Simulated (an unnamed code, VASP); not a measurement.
**Li in VASP and in the unnamed code**

Contents of INCAR:

```
PREC     = Accurate       # precision mode
ENCUT    = 520            # plane-wave cutoff, eV
EDIFF    = 1E-8           # SCF threshold, eV
ISMEAR   = -1             # smearing method
SIGMA    = 0.05           # smearing width, eV
LREAL    = F              # projectors in reciprocal space
LASPH    = T              # aspherical terms in the spheres
NELM     = 80             # most SCF steps
ALGO     = Normal         # electronic algorithm
ISIF     = 2              # what is computed and relaxed
LWAVE    = F              # write WAVECAR
LCHARG   = F              # write CHGCAR
GGA      = CA             # functional
LEFG     = T            
NBANDS   = 8              # bands
```

File KPOINTS:

```
regular mesh
0
Gamma
  16 16 16
```

POSCAR

```
Li
1.0
    0.0000000000      2.2020000000      2.2020000000
    2.2020000000      0.0000000000      2.2020000000
    2.2020000000      2.2020000000      0.0000000000
Li
1
Direct
    0.0000000000      0.0000000000      0.0000000000
```

Input for the unnamed code:

```yaml
crystal:
  lattice:
    - [0.0, 2.202, 2.202]
    - [2.202, 0.0, 2.202]
    - [2.202, 2.202, 0.0]
  atoms:
    - { symbol: Li, position: [0.0, 0.0, 0.0] }
kpoints:
  mp_grid: { grid: [16, 16, 16] }
  band_path:
    path:
      - [0.0, 0.0, 0.0]
      - [0.5, 0.0, 0.5]
      - [0.625, 0.25, 0.625]
      - [0.375, 0.375, 0.75]
      - [0.0, 0.0, 0.0]
      - [0.5, 0.5, 0.5]
      - [0.5, 0.25, 0.75]
      - [0.5, 0.0, 0.5]
    npoints: 14
scf:
  occupations: { method: fermi_dirac, width: 0.05 }
hamiltonian:
  xc: lda
  pseudopotentials: { kind: paw }
output:
  forces: true
  stress: true
  eigenvalues: true
  efg: { contact_densities: true }
  populations: true
  bader: true
  dos: { projected: true, de: 0.2, e_range: [-14, 8] }
  write_density: true
  write_potential: true
  elf: true
  volumetric_format: npy
```

Alike in both runs: task electric field gradients; functional LDA; k mesh 16 × 16 × 16; occupations fermi-dirac, width 0.05 eV; no spin polarisation.

|  | VASP | unnamed code |
| --- | --- | --- |
| version | VASP 6.6.1 | unnamed code |
| potentials or method | VASP PAW LDA potentials, release 64 (Li_sv) | PAW with the unnamed code's default frozen-core files, scalar-relativistic |
| plane-wave cutoff (eV) | 520 | 420 |
| valence electrons in the cell | 3 | 3 |

|  | VASP | unnamed code | unnamed code less VASP |
| --- | --- | --- | --- |
| Vzz of the field gradient on the site that differs most (V/Å²) | 0.0 | 0.0 | 0.00 |

Cost of the runs:

|  | VASP | unnamed code |
| --- | --- | --- |
| wall time | not given | 38 s |
| run on | 1 core | 1 thread |
| processor | Intel Xeon 6975P-C (Granite Rapids) | Arm Neoverse V1 |
| launch command | `mpirun -np 1 vasp_std > vasp.out` | `dft run input.yaml --threads 1 --pin off --max-ram 3072MiB --backend cpu --events-out ev --progress --plain --runs-dir out` |

Each time is that of a single run on a host shared with other jobs, which can slow it. A time includes anything else that the run computed. The unnamed code was a development build.
